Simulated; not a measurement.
Input and command of a calculation (plane waves; scalar-relativistic PAW potentials unless the input names others):

```yaml
crystal:
  lattice:
    - [0.0, 0.0, 6.7579064593]
    - [-3.6852084528, -6.3829682768, 0.0]
    - [7.3704169056, 0.0, 0.0]
  atoms:
    - { symbol: TIx, position: [0.0, 0.5, 0.0], spin: 2.0 }
    - { symbol: Zr, position: [0.0, 0.5, 0.5] }
    - { symbol: Zr, position: [0.0, 0.0, 0.0] }
    - { symbol: Zr, position: [0.0, 0.0, 0.5] }
    - { symbol: S, position: [0.7931831547, 0.3396728004, 0.1603271996] }
    - { symbol: S, position: [0.7931831547, 0.3396728004, 0.6793456008] }
    - { symbol: S, position: [0.7931831547, 0.8206543992, 0.1603271996] }
    - { symbol: S, position: [0.7865739228, 0.8333333333, 0.6666666667] }
    - { symbol: S, position: [0.2068168453, 0.1793456008, 0.8396728004] }
    - { symbol: S, position: [0.2134260772, 0.1666666667, 0.3333333333] }
    - { symbol: S, position: [0.2068168453, 0.6603271996, 0.8396728004] }
    - { symbol: S, position: [0.2068168453, 0.6603271996, 0.3206543992] }
  host:
    lattice:
      - [3.6852084528, 0.0, 0.0]
      - [-1.8426042264, 3.1914841384, 0.0]
      - [0.0, 0.0, 6.7579064593]
    atoms:
      - { symbol: Zr, position: [0.0, 0.0, 0.0] }
      - { symbol: S, position: [0.6666666667, 0.3333333333, 0.7856835537] }
      - { symbol: S, position: [0.3333333333, 0.6666666667, 0.2143164463] }
basis:
  ecutwfc: 420
  xc_grid: 2
kpoints:
  mp_grid: { grid: [2, 2, 2], shift: [0.0, 0.0, 0.0] }
hamiltonian:
  xc: pbe
scf:
  occupations: { method: gaussian, width: 0.01 }
  max_iter: 60
output:
  forces: true
  eigenvalues: true
magnetization:
  spin_polarized: true
relax:
  adjacent_minimum: "off"
  f_tol: 0.025
  max_steps: 45
```

```bash
dft run input.yaml --threads 4 --pin off --max-ram 8192MiB --backend cpu --events-out ev --progress --plain --runs-dir out
```

What is wrong with this input?

The program refuses it, because of an unknown element (crystal.atoms[0].symbol: "Ti" → "TIx"). With the sound run's settings it is accepted.

Abridged log:
```
Error: YAML parse error: error: line 7 column 17: `TIx` is not an element symbol (H … Og, case-exact)
 --> <input>:7:17
  |
5 |     - [7.3704169056, 0.0, 0.0]
6 |   atoms:
7 |     - { symbol: TIx, position: [0.0, 0.5, 0.0], spin: 2.0 }
  |                 ^ `TIx` is not an element symbol (H … Og, case-exact)
8 |     - { symbol: Zr, position: [0.0, 0.5, 0.5] }
9 |     - { symbol: Zr, position: [0.0, 0.0, 0.0] }
  |
```